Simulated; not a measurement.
Input of a run:

The input input.yaml:

```yaml
crystal:
  lattice:
    - [4.26, 0.0, 0.0]
    - [0.0, 4.26, 0.0]
    - [0.0, 0.0, 4.26]
  atoms:
    - { symbol: Cu, position: [0.75, 0.25, 0.75] }
    - { symbol: Cu, position: [0.75, 0.75, 0.25] }
    - { symbol: Cu, position: [0.25, 0.75, 0.75] }
    - { symbol: Cu, position: [0.25, 0.25, 0.25] }
    - { symbol: O, position: [0.5, 0.5, 0.5] }
    - { symbol: O, position: [0.0, 0.0, 0.0] }
hamiltonian:
  xc: pbesol
  pseudopotentials: { kind: paw }
  dispersion: d4
kpoints:
  mp_grid: { grid: [6, 6, 6] }
scf:
  occupations: { method: fermi_dirac, width: 0.05 }
output:
  forces: true
  stress: true
relax:
  f_tol: 0.01
  max_steps: 40
  cell: { stress_tol: 0.05 }
```

Potentials or basis: built-in PAW.

The run is started by

```sh
$ dft run input.yaml --threads 2 --pin off --max-ram 5632MiB --backend cpu --events-out ev --progress --plain --runs-dir out
```

(1) What does it give for the band gap on the k mesh?

(2) Estimate the space group after relaxing (to 0.05 Å).

(3) Estimate the relaxed cell.

(4) Estimate the relaxed volume.

Results:

(1) 0.60 eV.

(2) Pn-3m (No. 224).

(3) a = 4.198 Å, b = 4.198 Å, c = 4.198 Å, α = 90.00°, β = 90.00°, γ = 90.00°.

(4) 12.33 Å³/atom.

Caveat: the plane-wave basis is chosen anew once the cell has moved, so the energies of steps on either side of that aren't comparable; the pressure holds a Pulay correction of +0.4 GPa for the finite cutoff; the PAW data sets come from PBE, with cores solved anew for the run's functional, which leaves a small shift of forces and pressure.

Time and hardware: the PBEsol+D4 cell relaxation behind this (6 atoms in its input) took 33 s of wall time on 2 threads of Intel Xeon at 2.5 GHz (Skylake/Cascade Lake), with a peak memory of 0.42 GiB. The host was shared, so the time is rough. The program was a development build.
